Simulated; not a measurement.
# InTe (Fm-3m): further runs, part 2 of 2

The steps go on from the part before.

## 5. Relaxation of cell and atoms, PBE+D3(BJ)

File input.yaml:

```yaml
crystal:
  lattice:
    - [0.0, 3.08, 3.08]
    - [3.08, 0.0, 3.08]
    - [3.08, 3.08, 0.0]
  atoms:
    - { symbol: Te, position: [0.5, 0.5, 0.5] }
    - { symbol: In, position: [0.0, 0.0, 0.0] }
kpoints:
  mp_grid: { grid: [8, 8, 8] }
scf:
  occupations: { method: fermi_dirac, width: 0.05 }
hamiltonian:
  xc: pbe
  dispersion: d3bj
  pseudopotentials: { kind: all_electron, lapw: { basis_error: 0.001 } }
output:
  forces: true
  stress: true
relax:
  f_tol: 0.02
  max_steps: 60
  cell: {}
```

Potentials or basis: all-electron LAPW, scalar-relativistic.

Started as:

```
> dft run input.yaml --threads 1 --pin off --max-ram 3072MiB --backend cpu --events-out ev --progress --plain --runs-dir out
```

The program printed:

```text
Warning: RAYON_NUM_THREADS=1 ignored (pool sized by the plan → 1); use --threads N
The last accepted step is kept in <dir> (removed where the run ends without a failure and the disk answers)
LAPW: plane waves up to 7.514 Å⁻¹, error target 1.0e-3 eV per atom; small_component_spin mean_spin; In in spheres of 1.510 Å, 21 of its electrons in bands, Dirac shells []; Te in spheres of 1.478 Å, 24 of its electrons in bands, Dirac shells [] (how accurate: hamiltonian.pseudopotentials.lapw.basis_error, Limitations)
Engine: dft, aarch64-unknown-linux-gnu
Pseudopotentials: kind: all_electron
Pseudopotential: Te, LAPW, valence charge 24, lapw/all_electron/scalar/gaussian/Te, Koelling and Harmon's equation, gaussian nucleus
Pseudopotential: In, LAPW, valence charge 21, lapw/all_electron/scalar/gaussian/In, Koelling and Harmon's equation, gaussian nucleus
Functional definition: PBE
  parameter kappa = 0.804
  parameter beta = 0.06672455060314922
  exchange = pbe_x(kappa = kappa, mu = beta*pi^2/3)
  correlation = pbe_c(beta = beta)
Crystal: 2 atoms, lattice volume = 58.436 Å³
Basis set: ecut = 215.1192443265958 eV, 411 PW (Γ), exchange–correlation at level 2
Bands: 27, of which v1, the nominal top of the filled ones, is band 23 counted from 1 (22 counted from 0)
Symmetry: 48 space group operations
Space group: Fm-3m (ITA 225), of the structure as read, at distance tolerance 3.9e-5 Å
k-points: 29 of 512
Non-local potential: Te, projectors of the file, none
Non-local potential: In, projectors of the file, none
Initial density: superposition of atomic densities (chi_scale 0.1, normalization cell, long waves kept (reshape's long-wave potential 0.00 eV rms))
Initial wavefunctions: plane waves of lowest kinetic energy (no species holds an atomic orbital)
Functional: x = pbe(κ = 0.804, μ = 0.2195149727645171), c = pbe(β = 0.06672455060314922)
iter 1 solved again at ethr=4.19e-4 eV; its pass at ethr=1.00e-1 eV (dr2=1.89e-1 eV) is discarded
SCF iter   1: F=—  HF=-344931.744062 eV  |F-HF|=—  |Δ(HF+E_count)|=         —  Δρ=1.30e-2  dr2=1.89e-1  ethr=4.19e-4  ⟨swp⟩=2.7  Hψ=5045  notcnv=0
preconditioner: auto → LDOS  [metal: Δε(μ)=0.083 eV  Ē_g=14.072 eV  σ=0.050 eV  W_gap=0.39  n_scr=14 (ndim 8)  ℏωp=21.2 eV  f_vac=0.022  D(μ)=1.54/eV (n_scr^D=14)  β→1.0]
SCF iter   2: F=—  HF=-344931.695798 eV  |F-HF|=—  |Δ(HF+E_count)|=   4.83e-2  Δρ=4.69e-3  dr2=2.84e-2  ethr=4.19e-4  ⟨swp⟩=2.0  Hψ=2407  notcnv=0
iter 3 solved again at ethr=2.52e-6 eV; its pass at ethr=6.32e-5 eV (dr2=1.14e-3 eV) is discarded
SCF iter   3: F=—  HF=-344931.702177 eV  |F-HF|=—  |Δ(HF+E_count)|=   6.38e-3  Δρ=9.29e-4  dr2=1.13e-3  ethr=2.52e-6  ⟨swp⟩=2.0  Hψ=3928  notcnv=0
SCF iter   4: F=—  HF=-344931.684348 eV  |F-HF|=—  |Δ(HF+E_count)|=   1.78e-2  Δρ=5.31e-4  dr2=2.35e-4  ethr=2.52e-6  ⟨swp⟩=3.0  Hψ=2497  notcnv=0
SCF iter   5: F=—  HF=-344931.684415 eV  |F-HF|=—  |Δ(HF+E_count)|=   6.72e-5  Δρ=1.09e-4  dr2=1.16e-5  ethr=5.21e-7  ⟨swp⟩=2.0  Hψ=2287  notcnv=0
SCF iter   6: F=—  HF=-344931.684405 eV  |F-HF|=—  |Δ(HF+E_count)|=   9.69e-6  Δρ=3.95e-5  dr2=1.27e-6  ethr=2.59e-8  ⟨swp⟩=2.0  Hψ=2287  notcnv=0
SCF iter   7: F=-344931.684405 eV  HF=-344931.684405 eV  |F-HF|=4.93e-8  |Δ(HF+E_count)|=   5.94e-7  Δρ=1.02e-5  dr2=7.18e-8  ethr=2.82e-9  ⟨swp⟩=2.2  Hψ=2293  notcnv=0
SCF 1 converged in 7 iterations: F = -344931.684405 eV  dr2 = 7.18e-8
relax step   1: F+E_penalty+E_count = -344931.68440467 eV  Δ(F+E_penalty+E_count) = +0.000e0 eV  max|allowed force component| = 2.383e-31 eV/Å  Δτ_max = 0.0000 Å  P = +0.777 GPa  Ω = 58.436 Å³  (7 SCF iters, accepted)
Crystal: 2 atoms, lattice volume = 59.740 Å³
Basis set: ecut = 211.9785842036264 eV, 411 PW (Γ), exchange–correlation at level 2
Initial density: handed on by an earlier stage of this run
Initial wavefunctions: those handed on with the density
iter 1 solved again at ethr=1.79e-7 eV; its pass at ethr=1.00e-1 eV (dr2=8.05e-5 eV) is discarded
SCF iter   1: F=—  HF=-344931.686452 eV  |F-HF|=—  |Δ(HF+E_count)|=         —  Δρ=2.87e-4  dr2=1.18e-4  ethr=1.79e-7  ⟨swp⟩=4.1  Hψ=4249  notcnv=0
preconditioner: auto → LDOS  [metal: Δε(μ)=0.055 eV  Ē_g=14.292 eV  σ=0.050 eV  W_gap=0.27  n_scr=14 (ndim 8)  ℏωp=20.9 eV  f_vac=0.058  D(μ)=1.40/eV (n_scr^D=14)  β→1.0]
SCF iter   2: F=—  HF=-344931.686426 eV  |F-HF|=—  |Δ(HF+E_count)|=   2.63e-5  Δρ=1.03e-4  dr2=1.50e-5  ethr=1.79e-7  ⟨swp⟩=2.0  Hψ=2287  notcnv=0
iter 3 solved again at ethr=6.49e-11 eV; its pass at ethr=3.32e-8 eV (dr2=2.92e-8 eV) is discarded
SCF iter   3: F=—  HF=-344931.686423 eV  |F-HF|=—  |Δ(HF+E_count)|=   3.09e-6  Δρ=8.49e-6  dr2=2.91e-8  ethr=6.49e-11  ⟨swp⟩=2.9  Hψ=3972  notcnv=0
SCF iter   4: F=—  HF=-344931.686422 eV  |F-HF|=—  |Δ(HF+E_count)|=   9.56e-7  Δρ=6.72e-6  dr2=1.48e-8  ethr=6.47e-11  ⟨swp⟩=3.0  Hψ=2573  notcnv=0
SCF iter   5: F=-344931.686422 eV  HF=-344931.686422 eV  |F-HF|=1.05e-9  |Δ(HF+E_count)|=   1.80e-8  Δρ=1.83e-6  dr2=1.26e-9  ethr=3.28e-11  ⟨swp⟩=3.0  Hψ=2423  notcnv=0
SCF 2 converged in 5 iterations: F = -344931.686422 eV  dr2 = 1.26e-9
relax step   2: F+E_penalty+E_count = -344931.68642189 eV  Δ(F+E_penalty+E_count) = -2.017e-3 eV  max|allowed force component| = 5.033e-32 eV/Å  Δτ_max = 0.0000 Å  P = -0.259 GPa  Ω = 59.740 Å³  (5 SCF iters, accepted)
Crystal: 2 atoms, lattice volume = 59.409 Å³
Basis set: ecut = 212.7656435661301 eV, 411 PW (Γ), exchange–correlation at level 2
iter 1 solved again at ethr=1.01e-8 eV; its pass at ethr=1.00e-1 eV (dr2=4.54e-6 eV) is discarded
SCF iter   1: F=—  HF=-344931.686701 eV  |F-HF|=—  |Δ(HF+E_count)|=         —  Δρ=7.30e-5  dr2=7.55e-6  ethr=1.01e-8  ⟨swp⟩=5.0  Hψ=4318  notcnv=0
preconditioner: auto → LDOS  [metal: Δε(μ)=0.042 eV  Ē_g=14.319 eV  σ=0.050 eV  W_gap=0.20  n_scr=14 (ndim 8)  ℏωp=21.0 eV  f_vac=0.056  D(μ)=1.39/eV (n_scr^D=14)  β→1.0]
SCF iter   2: F=—  HF=-344931.686699 eV  |F-HF|=—  |Δ(HF+E_count)|=   1.83e-6  Δρ=2.58e-5  dr2=9.37e-7  ethr=1.01e-8  ⟨swp⟩=2.1  Hψ=2289  notcnv=0
iter 3 solved again at ethr=6.04e-12 eV; its pass at ethr=2.08e-9 eV (dr2=2.72e-9 eV) is discarded
SCF iter   3: F=—  HF=-344931.686699 eV  |F-HF|=—  |Δ(HF+E_count)|=   1.86e-7  Δρ=2.33e-6  dr2=2.71e-9  ethr=6.04e-12  ⟨swp⟩=2.7  Hψ=3946  notcnv=0
SCF iter   4: F=-344931.686699 eV  HF=-344931.686699 eV  |F-HF|=6.69e-9  |Δ(HF+E_count)|=   6.59e-8  Δρ=1.80e-6  dr2=1.08e-9  ethr=6.02e-12  ⟨swp⟩=3.0  Hψ=2573  notcnv=0
SCF 3 converged in 4 iterations: F = -344931.686699 eV  dr2 = 1.08e-9
relax step   3: F+E_penalty+E_count = -344931.68669922 eV  Δ(F+E_penalty+E_count) = -2.773e-4 eV  max|allowed force component| = 3.944e-31 eV/Å  Δτ_max = 0.0000 Å  P = -0.008 GPa  Ω = 59.409 Å³  (4 SCF iters, accepted)
iter 1 solved again at ethr=2.39e-12 eV; its pass at ethr=1.00e-1 eV (dr2=1.07e-9 eV) is discarded
SCF iter   1: F=—  HF=-344931.686699 eV  |F-HF|=—  |Δ(HF+E_count)|=         —  Δρ=1.78e-6  dr2=1.08e-9  ethr=2.45e-12 (applied; sched 2.39e-12)  ⟨swp⟩=5.6  Hψ=4013  notcnv=0
preconditioner: auto → LDOS  [metal: Δε(μ)=0.043 eV  Ē_g=14.318 eV  σ=0.050 eV  W_gap=0.20  n_scr=14 (ndim 8)  ℏωp=21.0 eV  f_vac=0.056  D(μ)=1.39/eV (n_scr^D=14)  β→1.0]
iter 2 solved again at ethr=1.00e-12 eV; its pass at ethr=2.39e-12 eV (dr2=3.67e-11 eV) is discarded
SCF iter   2: F=-344931.686699 eV  HF=-344931.686699 eV  |F-HF|=1.04e-8  |Δ(HF+E_count)|=   7.91e-8  Δρ=3.33e-7  dr2=3.67e-11  ethr=1.83e-12 (applied; sched 1.00e-12)  ⟨swp⟩=2.0  Hψ=4193  notcnv=0
SCF 4 converged in 2 iterations: F = -344931.686699 eV  dr2 = 3.67e-11
relax step   4: F+E_penalty+E_count = -344931.68669891 eV  Δ(F+E_penalty+E_count) = +3.088e-7 eV  max|allowed force component| = 3.287e-31 eV/Å  Δτ_max = 0.0000 Å  P = -0.008 GPa  Ω = 59.409 Å³  stress off target by 8.13e-3 GPa  SCF on the basis re-selected at this cell (its energy is not comparable with the rows above)  (2 SCF iters)
basis re-selected at this cell: Δ(F+E_penalty+E_count) = +3.088e-7 eV, ΔP = -0.000 GPa vs the last step (what re-selecting the basis moved, after the strain that the cell walked since its last selection, with what the two solves' SCF thresholds leave and, on support functions, any second-order correction that the steps lacked; it is no measure of the basis error at this ecutwfc). This SCF's stress stands 8.13e-3 GPa from its target on what of the cell is left free (relax.cell.stress_tol is 5.00e-2 GPa) and its largest allowed force component is 3.29e-31 eV/Å (relax.f_tol is 2.00e-2 eV/Å): within both
SCF converged after 2 iterations
Free energy (F): -344931.686699 eV
Harris-Foulkes:  -344931.686699 eV  (|F-HF|=1.04e-8)
Internal energy: -344931.675679 eV  (E = F + TS)
E sigma→0 (E₀):  -344931.681189 eV
Entropy (-TS):   -0.011020 eV (-5.510 meV/atom)
Fermi energy:    12.339645 eV
--- Per-component energies (eV) ---
  E_band       = -1664.682348
  E_kinetic    = 363244.560124
  E_xc         = -9144.632234
  E_electrostatic = -699030.820097  (all electrons and nuclei)
  E_disp       = -0.783473  (pairwise vdW)
  E_smearing   = -0.011020  (= −TS)
  E_closure    = 0.000000  (closes the sum)
  E_atoms      = -344924.661949  (free atoms, spherical and without spin; not in F)
  Σ components = -344931.686699   (vs F -344931.686699, Δ=0.00e0)
  Basis errors (estimates in eV, not in F): energy 3.4e-4 per atom: plane waves 3.2e-4 (1.8e-4 summed), levels above the bands 7.9e-45, relativity 5.0e-8, radial functions 1.2e-5, core shells 1.1e-8; eigenvalues (radial functions only) 3.8e-7; not estimated: angular momenta, meshes, grids; target (lapw.basis_error) 1.0e-3; muffin-tin radii In 1.518 Å, Te 1.486 Å
--- Forces (eV/Å), atoms counted from 1 ---
  atom   1  Te     0.00000000    -0.00000000    -0.00000000
  atom   2  In     0.00000000    -0.00000000     0.00000000
  max |Σ_I F_I| component: 4.11e-31 eV/Å
--- Stress (GPa, compression-positive) ---
       -0.008129      -0.000000      -0.000000
       -0.000000      -0.008129      -0.000000
       -0.000000      -0.000000      -0.008129
  P = ⅓ Tr σ = -0.0081 GPa (-0.081 kbar)
--- Relaxed structure (3 steps of the walk, 3 accepted, 1 SCFs on fresh bases) ---
  F+E_penalty+E_count = -344931.68669891 eV   max|allowed force component| = 3.287e-31 eV/Å   (the final SCF, on the basis selected at the relaxed cell)
  cell:  # Å, volume = 59.4085 Å³
    - [-3.821529024671688e-35, 3.0969885351100053, 3.0969885351100053]
    - [3.0969885351100053, -3.311991821382133e-34, 3.0969885351100053]
    - [3.0969885351100053, 3.0969885351100053, -4.203681927138861e-34]
  atoms:
    - { symbol: Te, position: [0.5, 0.5, 0.5] }
    - { symbol: In, position: [3.582458973934697e-36, -3.256780885395161e-36, -3.256780885395197e-36] }
```

Wall time 25 s (1 thread of Arm Neoverse V1, shared host); peak memory 0.34 GiB.

Results:

| Quantity | Value |
| --- | --- |
| Free energy | -344931.6867 eV |
| Relaxed volume | 29.70 Å³/atom |
| Relaxed cell | a = 4.380 Å, b = 4.380 Å, c = 4.380 Å, α = 60.00°, β = 60.00°, γ = 60.00° |
| Space group after relaxing (to 0.05 Å) | Fm-3m (No. 225) |
| Energy gained by relaxing | 1.1 meV/atom |
| Ionic steps | 4 |
| Pressure after relaxing | 0.0 GPa |

Step by step:
```tsv
step	energy change (eV)	largest force (eV/Å)	volume (Å³)
1	0.0000	0.0000	58.44
2	-0.0020	0.0000	59.74
3	-0.0023	0.0000	59.41
4	-0.0023	0.0000	59.41
```

Final structure:
```
Te In
1.0
     0.00000    3.09699    3.09699
     3.09699    0.00000    3.09699
     3.09699    3.09699    0.00000
Te In
1 1
Direct
  0.50000 0.50000 0.50000
  0.00000 0.00000 0.00000
```

The run has no spin-orbit coupling, so splittings on Te are missing. Zero-point motion and thermal expansion aren't in these numbers.

## 6. Overview

| task | level | cell | cutoff (eV) | smearing | gap on the mesh (eV) | pressure (GPa) |
| --- | --- | --- | --- | --- | --- | --- |
| single point | PBE | as given | 199 | gaussian 0.026 eV | none | 3.0 |
| single point | PBE | as given | 199 | gaussian 0.016 eV | none | 3.0 |
| single point | PBE | as given | 199 | gaussian 0.018 eV | none | 3.0 |
| relaxation of cell and atoms | PBE+D3(BJ) | relaxed | - | fermi-dirac 0.05 eV | - | 0.0 |

Alike in all rows: potentials or basis all-electron LAPW, scalar-relativistic; no spin polarisation; k mesh 8 × 8 × 8; basis error allowed 0.001 eV/atom.

Every run on the cell as given and a fine mesh finds a metal.

Compare energies only between runs with the same functional and basis.
